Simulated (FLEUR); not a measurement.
# MnRh (Pm-3m) in FLEUR: a series of runs

One crystal, MnRh, is run at these levels: LDA; tasks: band structure, equation of state.

Everything below comes from runs of FLEUR MaX-R8.1 (later development tree). Logs are shortened: lines on timing, memory, paths and dates and some standing lists are left out, and cuts for length are marked.

### Step 1. The structure

The structure is cubic, space group Pm-3m (No. 221). Conventional cell: a = 3.044 Å, b = 3.044 Å, c = 3.044 Å, α = 90.00°, β = 90.00°, γ = 90.00°. Rh (site symmetry m-3m) has 8 Mn at 2.64 Å as nearest neighbours. Mn (site symmetry m-3m) is surrounded by 8 Rh at 2.64 Å.

### Step 2. Band structure, LDA, collinear spin, ferromagnetic start

File inp.xml:

```xml
<?xml version="1.0" encoding="UTF-8" standalone="no"?>
<fleurInput fleurInputVersion="0.39">
   <comment>
      MnRh                                                                                                
   </comment>
   <calculationSetup>
      <cutoffs Kmax="4.62" Gmax="14.3" GmaxXC="14.3" numbands="0"/>
      <scfLoop itmax="60" minDistance="0.00001" maxIterBroyd="15" imix="Anderson" alpha="0.05" precondParam="0.0" spinf="2.0" sdNocoIR="T"/>
      <coreElectrons ctail="T" frcor="F" kcrel="0" coretail_lmax="0"/>
      <xcFunctional name="vwn" relativisticCorrections="F"/>
      <magnetism jspins="2"/>
      <soc l_soc="F" theta="0.0" phi="0.0" spav="F"/>
      <expertModes spex="0" secvar="F"/>
      <geometryOptimization l_f="F" forcealpha="1.0" forcemix="BFGS" epsdisp="0.00001" epsforce="0.00001"/>
      <ldaU l_linMix="F" mixParam="0.05" spinf="1.0"/>
   </calculationSetup>
   <cell>
      <bzIntegration valenceElectrons="32.0" mode="hist" fermiSmearingEnergy="0.00183747">
         <kPointListSelection listName="default-1"/>
         <!-- k-points included here -->
         <xi:include xmlns:xi="http://www.w3.org/2001/XInclude" href="kpts.xml"> </xi:include>
      </bzIntegration>
      <!-- symmetry operations included here -->
      <xi:include xmlns:xi="http://www.w3.org/2001/XInclude" href="sym.xml"> </xi:include>
      <bulkLattice scale="1.0">
         <bravaisMatrix>
[... 33 lines left out ...]
         <energyParameters s="4" p="4" d="3" f="4"/>
         <lo type="SCLO" l="0" n="3" eDeriv="0"/>
         <lo type="SCLO" l="1" n="3" eDeriv="0"/>
         <lo type="SCLO" l="1" n="3" eDeriv="1"/>
         <lo type="SCLO" l="2" n="3" eDeriv="2"/>
         <lo type="SCLO" l="3" n="4" eDeriv="2"/>
      </species>
   </atomSpecies>
   <atomGroups>
      <atomGroup species="Rhodium (R.601">
         <relPos label="                   1">1.000/2.000 1.000/2.000 1.000/2.000</relPos>
         <force calculate="T" relaxXYZ="TTT"/>
      </atomGroup>
      <atomGroup species="Manganese 4.000">
         <relPos label="                   2">.0000000000 .0000000000 .0000000000</relPos>
         <force calculate="T" relaxXYZ="TTT"/>
      </atomGroup>
   </atomGroups>
   <output dos="F" band="F" slice="F">
      <checks vchk="F" cdinf="F"/>
      <bandDOS minEnergy="-.5*Htr" maxEnergy="0.5*Htr" sigma="0.015" storeEVData="T"/>
      <vacuumDOS vacdos="F" integ="F" star="F" nstars="0" locx1="0.0" locy1="0.0" locx2="0.0" locy2="0.0" nstm="0" tworkf="0.0"/>
      <unfoldingBand unfoldBand="F" supercellX="1" supercellY="1" supercellZ="1"/>
      <plotting iplot="0" polar="F">
         <plot TwoD="T" vec1="  1.0  0.0  0.0" vec2="  0.0  1.0  0.0" vec3="  0.0  0.0  1.0" zero="  0.0  0.0  0.0" file="plot"/>
      </plotting>
      <chargeDensitySlicing numkpt="0" minEigenval="0.0" maxEigenval="0.0" nnne="0" pallst="F"/>
      <specialOutput eonly="F"/>
      <moessbauerParams electricFieldGradient="T" isomerShift="T" coreHyperfine="T" valenceHyperfine="T"/>
      <magneticCircularDichroism mcd="F" energyLo="-10.0" energyUp="0.0"/>
   </output>
  <!-- We include the file relax.xml here to enable relaxations (see documentation) -->
  <xi:include xmlns:xi="http://www.w3.org/2001/XInclude" href="relax.xml"> <xi:fallback/> </xi:include>
</fleurInput>
```

File crystal.txt:

```
MnRh
&input cartesian=F /
3.0440000000  0.0000000000  0.0000000000
0.0000000000  3.0440000000  0.0000000000
0.0000000000  0.0000000000  3.0440000000
1.8897261246
1.0 1.0 1.0

2
45 0.5000000000  0.5000000000  0.5000000000 : 0.601
25 0.0000000000  0.0000000000  0.0000000000 : 4.000

&kpt div1=9 div2=9 div3=9 gamma=T /
```

File inp.xml (bands):

```
<?xml version="1.0" encoding="UTF-8" standalone="no"?>
<fleurInput fleurInputVersion="0.39">
   <comment>
      MnRh                                                                                                
   </comment>
   <calculationSetup>
      <cutoffs Kmax="4.62" Gmax="14.3" GmaxXC="14.3" numbands="0"/>
      <scfLoop itmax="60" minDistance="0.00001" maxIterBroyd="15" imix="Anderson" alpha="0.05" precondParam="0.0" spinf="2.0" sdNocoIR="T"/>
      <coreElectrons ctail="T" frcor="F" kcrel="0" coretail_lmax="0"/>
      <xcFunctional name="vwn" relativisticCorrections="F"/>
      <magnetism jspins="2"/>
      <soc l_soc="F" theta="0.0" phi="0.0" spav="F"/>
      <expertModes spex="0" secvar="F"/>
      <geometryOptimization l_f="F" forcealpha="1.0" forcemix="BFGS" epsdisp="0.00001" epsforce="0.00001"/>
      <ldaU l_linMix="F" mixParam="0.05" spinf="1.0"/>
   </calculationSetup>
   <cell>
      <bzIntegration valenceElectrons="32.0" mode="hist" fermiSmearingEnergy="0.00183747">
         <kPointListSelection listName="path-1"/>
         <!-- k-points included here -->
         <xi:include xmlns:xi="http://www.w3.org/2001/XInclude" href="kpts.xml"> </xi:include>
      </bzIntegration>
      <!-- symmetry operations included here -->
      <xi:include xmlns:xi="http://www.w3.org/2001/XInclude" href="sym.xml"> </xi:include>
      <bulkLattice scale="1.0">
         <bravaisMatrix>
[... 34 lines left out ...]
         <lo type="SCLO" l="0" n="3" eDeriv="0"/>
         <lo type="SCLO" l="1" n="3" eDeriv="0"/>
         <lo type="SCLO" l="1" n="3" eDeriv="1"/>
         <lo type="SCLO" l="2" n="3" eDeriv="2"/>
         <lo type="SCLO" l="3" n="4" eDeriv="2"/>
      </species>
   </atomSpecies>
   <atomGroups>
      <atomGroup species="Rhodium (R.601">
         <relPos label="                   1">1.000/2.000 1.000/2.000 1.000/2.000</relPos>
         <force calculate="T" relaxXYZ="TTT"/>
      </atomGroup>
      <atomGroup species="Manganese 4.000">
         <relPos label="                   2">.0000000000 .0000000000 .0000000000</relPos>
         <force calculate="T" relaxXYZ="TTT"/>
      </atomGroup>
   </atomGroups>
   <output dos="F" band="T" slice="F">
      <checks vchk="F" cdinf="F"/>
      <bandDOS minEnergy="-.5*Htr" maxEnergy="0.5*Htr" sigma="0.015" storeEVData="T"/>
      <vacuumDOS vacdos="F" integ="F" star="F" nstars="0" locx1="0.0" locy1="0.0" locx2="0.0" locy2="0.0" nstm="0" tworkf="0.0"/>
      <unfoldingBand unfoldBand="F" supercellX="1" supercellY="1" supercellZ="1"/>
      <plotting iplot="0" polar="F">
         <plot TwoD="T" vec1="  1.0  0.0  0.0" vec2="  0.0  1.0  0.0" vec3="  0.0  0.0  1.0" zero="  0.0  0.0  0.0" file="plot"/>
      </plotting>
      <chargeDensitySlicing numkpt="0" minEigenval="0.0" maxEigenval="0.0" nnne="0" pallst="F"/>
      <specialOutput eonly="F"/>
      <moessbauerParams electricFieldGradient="T" isomerShift="T" coreHyperfine="T" valenceHyperfine="T"/>
      <magneticCircularDichroism mcd="F" energyLo="-10.0" energyUp="0.0"/>
   </output>
  <!-- We include the file relax.xml here to enable relaxations (see documentation) -->
  <xi:include xmlns:xi="http://www.w3.org/2001/XInclude" href="relax.xml"> <xi:fallback/> </xi:include>
</fleurInput>
```

Potentials or basis: all-electron, FLAPW.

Launch:

```console
$ inpgen -f crystal.txt -profile fastHighL
$ # inp.xml edited to the form shown
$ fleur_MPI
$ fleur_MPI   # second run, on inp.xml (bands)
```

Log:

```text
Welcome to FLEUR        (www.flapw.de)
      MaX-Release 8.1          (www.max-centre.eu)

 ========== k-point set info ==========
 Selected k-point list: default-1
 k-point list type: mesh
 9 x 9 x 9
 Number of k points: 35

 ------------Calculation Setup---------------------------
 Number of MPI-tasks      :            1
 Number of PE/node        :            1
 Number of OMP-threads    :            1
 Most efficient MPI parallelization for:
           1           5           7          35
 Additional eigenvalue parallelization possible
 Number of basis functions:          398
 Approximate size of matrices (H+S) per k-point:         0.002 GB
 --------------------------------------------------------
 Iteration:     1   Distance:      24.57892291 me/bohr^3
 Iteration:     2   Distance:      14.28951602 me/bohr^3
 Iteration:     3   Distance:       9.57743829 me/bohr^3
 Iteration:     4   Distance:       6.50528318 me/bohr^3
 Iteration:     5   Distance:       4.39626551 me/bohr^3
 Iteration:     6   Distance:       1.37540281 me/bohr^3
 Iteration:     7   Distance:       0.92360056 me/bohr^3
 Iteration:     8   Distance:       0.62569958 me/bohr^3
 Iteration:     9   Distance:       0.43432541 me/bohr^3
 Iteration:    10   Distance:       0.69984886 me/bohr^3
 Iteration:    11   Distance:       0.11557365 me/bohr^3
 Iteration:    12   Distance:       0.07359005 me/bohr^3
 Iteration:    13   Distance:       0.02741556 me/bohr^3
 Iteration:    14   Distance:       0.00493900 me/bohr^3
 Iteration:    15   Distance:       0.00150106 me/bohr^3
 Iteration:    16   Distance:       0.00132453 me/bohr^3
 Iteration:    17   Distance:       0.00128303 me/bohr^3
 Iteration:    18   Distance:       0.00113501 me/bohr^3
 Iteration:    19   Distance:       0.00028035 me/bohr^3
 Iteration:    20   Distance:       0.00008955 me/bohr^3
 Iteration:    21   Distance:       0.00005776 me/bohr^3
 Iteration:    22   Distance:       0.00001953 me/bohr^3
 Iteration:    23   Distance:       0.00000291 me/bohr^3

 ********************************************************************
 Run finished successfully
 Stop message:
   all done
 ********************************************************************
```

Run time: 94 s. Hardware: 1 thread of Arm Neoverse V2, shared host; peak memory 0.07 GiB.

Results:

* Free energy: -161561.4553 eV
* Band gap along the path: none (metal or under the smearing width)
* Net moment: 4.07 μB per cell
* Site moments: Rh +0.55; Mn +3.33 μB
* Valence electrons inside the program's atomic spheres: Rh 15.81; Mn 13.15 (radii Rh 2.49, Mn 2.12 bohr)

Levels at the corners of the path, in eV from the Fermi level:
Spin up:
```csv
point,band 14,band 15,band 16,band 17,band 18,band 19,band 20,band 21,band 22,band 23
Γ,-2.64,-1.02,-1.02,0.28,0.28,0.28,8.43,8.43,8.43,15.76
X,-2.22,-2.06,-2.06,-1.47,-1.04,-0.15,0.97,14.14,15.30,15.30
M,-1.09,-0.90,-0.30,0.46,0.46,0.56,0.56,6.96,7.78,14.83
Γ,-2.64,-1.02,-1.02,0.28,0.28,0.28,8.43,8.43,8.43,15.76
R,-3.07,-1.05,-1.05,-0.23,-0.23,7.62,7.89,7.89,7.89,9.32
X,-2.22,-2.06,-2.06,-1.47,-1.04,-0.15,0.97,14.14,15.30,15.30
M,-1.09,-0.90,-0.30,0.46,0.46,0.56,0.56,6.96,7.78,14.83
R,-3.07,-1.05,-1.05,-0.23,-0.23,7.62,7.89,7.89,7.89,9.32
```
Spin down:
| point | band 12 | band 13 | band 14 | band 15 | band 16 | band 17 |
| --- | --- | --- | --- | --- | --- | --- |
| Γ | -1.47 | -1.47 | -1.47 | 1.42 | 1.42 | 2.45 |
| X | -1.90 | -1.90 | -0.75 | -0.20 | 0.70 | 0.70 |
| M | -2.75 | 0.24 | 0.77 | 0.98 | 0.98 | 1.65 |
| Γ | -1.47 | -1.47 | -1.47 | 1.42 | 1.42 | 2.45 |
| R | -0.88 | -0.88 | -0.88 | 0.31 | 0.31 | 2.38 |
| X | -1.90 | -1.90 | -0.75 | -0.20 | 0.70 | 0.70 |
| M | -2.75 | 0.24 | 0.77 | 0.98 | 0.98 | 1.65 |
| R | -0.88 | -0.88 | -0.88 | 0.31 | 0.31 | 2.38 |

Core levels (eV from the Fermi level):
```csv
atom,levels
1 Rh,"1s1/2 -22992.5, 2s1/2 -3330.1, 2p1/2 -3084.9, 2p3/2 -2940.5, 3s1/2 -591.2, 3p1/2 -495.1, 3p3/2 -470.3, 3d3/2 -299.6, 3d5/2 -294.7"
2 Mn,"1s1/2 -6406.3, 2s1/2 -735.7, 2p1/2 -630.0, 2p3/2 -619.7"
```

### Step 3. Equation of state, LDA, collinear spin, ferromagnetic start, 13.26 Å³/atom (volume scaled by 0.94)

Changes to inp.xml since step 2:

```diff
@@ -6,3 +6,3 @@
    <calculationSetup>
-      <cutoffs Kmax="4.62" Gmax="14.3" GmaxXC="14.3" numbands="0"/>
+      <cutoffs Kmax="4.76" Gmax="14.7" GmaxXC="14.7" numbands="0"/>
       <scfLoop itmax="60" minDistance="0.00001" maxIterBroyd="15" imix="Anderson" alpha="0.05" precondParam="0.0" spinf="2.0" sdNocoIR="T"/>
@@ -24,3 +24,3 @@
       <xi:include xmlns:xi="http://www.w3.org/2001/XInclude" href="sym.xml"> </xi:include>
-      <bulkLattice scale="1.0">
+      <bulkLattice scale="0.9795861087">
          <bravaisMatrix>
@@ -34,3 +34,3 @@
       <species name="Rhodium (R.601" element="Rh" atomicNumber="45">
-         <mtSphere radius="2.49" gridPoints="823" logIncrement="0.016"/>
+         <mtSphere radius="2.42" gridPoints="823" logIncrement="0.016"/>
          <atomicCutoffs lmax="10" lnonsphr="10"/>
@@ -51,3 +51,3 @@
       <species name="Manganese 4.000" element="Mn" atomicNumber="25">
-         <mtSphere radius="2.12" gridPoints="701" logIncrement="0.017"/>
+         <mtSphere radius="2.06" gridPoints="701" logIncrement="0.017"/>
          <atomicCutoffs lmax="8" lnonsphr="8"/>
```

Potentials or basis: all-electron, FLAPW.

Launch:

```console
$ inpgen -f crystal.txt -profile fastHighL
$ # inp.xml edited to the form shown
$ fleur_MPI
```

Log:

```text
Welcome to FLEUR        (www.flapw.de)
      MaX-Release 8.1          (www.max-centre.eu)

 ========== k-point set info ==========
 Selected k-point list: default-1
 k-point list type: mesh
 9 x 9 x 9
 Number of k points: 35

 ------------Calculation Setup---------------------------
 Number of MPI-tasks      :            1
 Number of PE/node        :            1
 Number of OMP-threads    :            1
 Most efficient MPI parallelization for:
           1           5           7          35
 Additional eigenvalue parallelization possible
 Number of basis functions:          411
 Approximate size of matrices (H+S) per k-point:         0.003 GB
 --------------------------------------------------------
 Iteration:     1   Distance:      25.98386573 me/bohr^3
 Iteration:     2   Distance:      15.45554134 me/bohr^3
 Iteration:     3   Distance:      11.00559025 me/bohr^3
 Iteration:     4   Distance:       7.56024847 me/bohr^3
 Iteration:     5   Distance:       4.83465836 me/bohr^3
 Iteration:     6   Distance:       2.76783347 me/bohr^3
 Iteration:     7   Distance:       1.02109651 me/bohr^3
 Iteration:     8   Distance:       1.05500197 me/bohr^3
 Iteration:     9   Distance:       0.51287811 me/bohr^3
 Iteration:    10   Distance:       0.50001335 me/bohr^3
 Iteration:    11   Distance:       0.09830385 me/bohr^3
 Iteration:    12   Distance:       0.08098867 me/bohr^3
 Iteration:    13   Distance:       0.03367757 me/bohr^3
 Iteration:    14   Distance:       0.02975421 me/bohr^3
 Iteration:    15   Distance:       0.00421805 me/bohr^3
 Iteration:    16   Distance:       0.00414678 me/bohr^3
 Iteration:    17   Distance:       0.00393849 me/bohr^3
 Iteration:    18   Distance:       0.00088909 me/bohr^3
 Iteration:    19   Distance:       0.00071575 me/bohr^3
 Iteration:    20   Distance:       0.00014995 me/bohr^3
 Iteration:    21   Distance:       0.00014263 me/bohr^3
 Iteration:    22   Distance:       0.00002981 me/bohr^3
 Iteration:    23   Distance:       0.00000596 me/bohr^3

 ********************************************************************
 Run finished successfully
 Stop message:
   all done
 ********************************************************************
```

Run time: 92 s. Hardware: 1 thread of Arm Neoverse V2, shared host; peak memory 0.09 GiB.

Results:

```
Free energy                                           : -161561.5785 eV
Band gap on the k mesh                                : none (metal or under the smearing width)
Net moment                                            : 3.98 μB per cell
Site moments                                          : Rh +0.59; Mn +3.19 μB
Valence electrons inside the program's atomic spheres : Rh 15.67; Mn 13.06 (radii Rh 2.42, Mn 2.06 bohr)
```

### Step 4. Equation of state, LDA, collinear spin, ferromagnetic start, 13.54 Å³/atom (volume scaled by 0.96)

Changes to inp.xml since step 3:

```diff
@@ -24,3 +24,3 @@
       <xi:include xmlns:xi="http://www.w3.org/2001/XInclude" href="sym.xml"> </xi:include>
-      <bulkLattice scale="0.9795861087">
+      <bulkLattice scale="0.9864848297">
          <bravaisMatrix>
```

Launch:

```console
$ inpgen -f crystal.txt -profile fastHighL
$ # inp.xml edited to the form shown
$ fleur_MPI
```

Wall time 94 s (1 thread of Arm Neoverse V2, shared host); peak memory 0.09 GiB.

The run converged. Its results:

* Free energy: -161561.5495 eV
* Band gap on the k mesh: none (metal or under the smearing width)
* Net moment: 4.02 μB per cell
* Site moments: Rh +0.58; Mn +3.23 μB
* Valence electrons inside the program's atomic spheres: Rh 15.64; Mn 13.04 (radii Rh 2.42, Mn 2.06 bohr)

### Step 5. Equation of state, LDA, collinear spin, ferromagnetic start, 14.10 Å³/atom

Changes to inp.xml since step 4:

```diff
@@ -24,3 +24,3 @@
       <xi:include xmlns:xi="http://www.w3.org/2001/XInclude" href="sym.xml"> </xi:include>
-      <bulkLattice scale="0.9864848297">
+      <bulkLattice scale="1.0000000000">
          <bravaisMatrix>
```

Launch:

```console
$ inpgen -f crystal.txt -profile fastHighL
$ # inp.xml edited to the form shown
$ fleur_MPI
```

Run time: 95 s. Hardware: 1 thread of Arm Neoverse V2, shared host; peak memory 0.09 GiB.

Results (log left out):

* Free energy: -161561.4552 eV
* Band gap on the k mesh: none (metal or under the smearing width)
* Net moment: 4.07 μB per cell
* Site moments: Rh +0.55; Mn +3.30 μB
* Valence electrons inside the program's atomic spheres: Rh 15.58; Mn 13.00 (radii Rh 2.42, Mn 2.06 bohr)

### Step 6. Equation of state, LDA, collinear spin, ferromagnetic start, 14.67 Å³/atom (volume scaled by 1.04)

Changes to inp.xml since step 5:

```diff
@@ -24,3 +24,3 @@
       <xi:include xmlns:xi="http://www.w3.org/2001/XInclude" href="sym.xml"> </xi:include>
-      <bulkLattice scale="1.0000000000">
+      <bulkLattice scale="1.0131594038">
          <bravaisMatrix>
```

Potentials or basis: all-electron, FLAPW.

Launch:

```console
$ inpgen -f crystal.txt -profile fastHighL
$ # inp.xml edited to the form shown
$ fleur_MPI
```

It took 99 s on 1 thread of Arm Neoverse V2, shared host; peak memory 0.09 GiB.

Results (log left out):

```yaml
Free_energy: -161561.3198 eV
Band_gap_on_the_k_mesh: none (metal or under the smearing width)
Net_moment: 4.09 μB per cell
Site_moments: Rh +0.50; Mn +3.36 μB
Valence_electrons_inside_the_program's_atomic_spheres: Rh 15.53; Mn 12.97 (radii Rh 2.42, Mn 2.06 bohr)
```

### Step 7. Equation of state, LDA, collinear spin, ferromagnetic start, 14.95 Å³/atom (volume scaled by 1.06)

Changes to inp.xml since step 6:

```diff
@@ -24,3 +24,3 @@
       <xi:include xmlns:xi="http://www.w3.org/2001/XInclude" href="sym.xml"> </xi:include>
-      <bulkLattice scale="1.0131594038">
+      <bulkLattice scale="1.0196128224">
          <bravaisMatrix>
```

Launch:

```console
$ inpgen -f crystal.txt -profile fastHighL
$ # inp.xml edited to the form shown
$ fleur_MPI
```

Run time: 1.8 min. Hardware: 1 thread of Arm Neoverse V2, shared host; peak memory 0.09 GiB.

The run converged. Its results:

| Item | Value |
| --- | --- |
| Free energy | -161561.2397 eV |
| Band gap on the k mesh | none (metal or under the smearing width) |
| Net moment | 4.10 μB per cell |
| Site moments | Rh +0.48; Mn +3.38 μB |
| Valence electrons inside the program's atomic spheres | Rh 15.51; Mn 12.96 (radii Rh 2.42, Mn 2.06 bohr) |

### Step 8. Equation of state, LDA, collinear spin, program default start

No new run: the results of the series are fitted here.

Results:

```
Equilibrium volume : 12.86 Å³/atom (rough: see the caveat)
Bulk modulus       : 218 GPa (rough)
```

Energy against volume, from the lowest point:
| volume (Å³/atom) | energy (meV/atom) |
| --- | --- |
| 13.257 | 0.00 |
| 13.539 | 14.46 |
| 14.103 | 61.64 |
| 14.667 | 129.36 |
| 14.949 | 169.37 |

Caveat: the minimum lies near or beyond the end of the volumes run.
